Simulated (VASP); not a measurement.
Crystal: SnAs.

```
CELL_PARAMETERS angstrom
0.00000 2.84050 2.84050
2.84050 0.00000 2.84050
2.84050 2.84050 0.00000
ATOMIC_POSITIONS crystal
Sn 0.00000 0.00000 0.00000
As 0.50000 0.50000 0.50000
```

```yaml
Program: VASP 6.6.1
Task: relaxation of cell and atoms
Functional: PBEsol
Potentials_or_basis: VASP PAW PBE potentials, release 64 (Sn_d, As)
Cutoff: 700 eV
k_mesh: 10 × 10 × 10
Occupations: gaussian, width 0.02 eV
Spin: no spin polarisation
```

At the start: pressure 1.5 GPa; volume 22.92 Å³/atom.

Problem. Where does the relaxation end?

Solution. Over 16 steps the energy falls by 2.1 meV/atom and the volume is 23.37 Å³/atom (+2.0 %); space group Fm-3m (No. 225, to 0.05 Å).

Step by step:
```tsv
step	energy change (eV)	largest force (eV/Å)	pressure (GPa)	volume (Å³)
1	0.0000	0.0000	1.50	45.84
2	-0.0028	0.0000	-0.80	47.27
3	-0.0042	0.0000	-0.02	46.74
4	-0.0042	0.0000	0.03	46.72
5	-0.0042	0.0000	0.03	46.72
6	-0.0042	0.0000	0.04	46.72
7	-0.0042	0.0000	0.03	46.72
8	-0.0042	0.0000	0.03	46.72
9	-0.0042	0.0000	0.03	46.72
10	-0.0042	0.0000	0.03	46.72
11	-0.0042	0.0000	0.03	46.72
12	-0.0042	0.0000	0.03	46.72
13	-0.0042	0.0000	0.03	46.72
14	-0.0042	0.0000	0.03	46.73
15	-0.0042	0.0000	0.02	46.73
16	-0.0042	0.0000	0.01	46.73
```

Final structure:
```cif
data_structure
_symmetry_space_group_name_H-M 'P 1'
_symmetry_Int_Tables_number 1
_cell_length_a 4.0431
_cell_length_b 4.0431
_cell_length_c 4.0431
_cell_angle_alpha 60.000
_cell_angle_beta 60.000
_cell_angle_gamma 60.000
_cell_volume 46.73
loop_
_atom_site_label
_atom_site_type_symbol
_atom_site_fract_x
_atom_site_fract_y
_atom_site_fract_z
_atom_site_occupancy
Sn1 Sn 0.00000 0.00000 0.00000 1
As1 As 0.50000 0.50000 0.50000 1
```

Caveat: the PAW data sets were made with another functional, which shifts forces and pressure a little.

The PBEsol cell relaxation behind this (2 atoms in its input) took 3.2 min (wall time) on one MPI rank of AMD EPYC 7R13 (Zen 3). Launch command: `mpirun -np 1 vasp_std > vasp.out`. The host was shared with other jobs, which can slow a run.
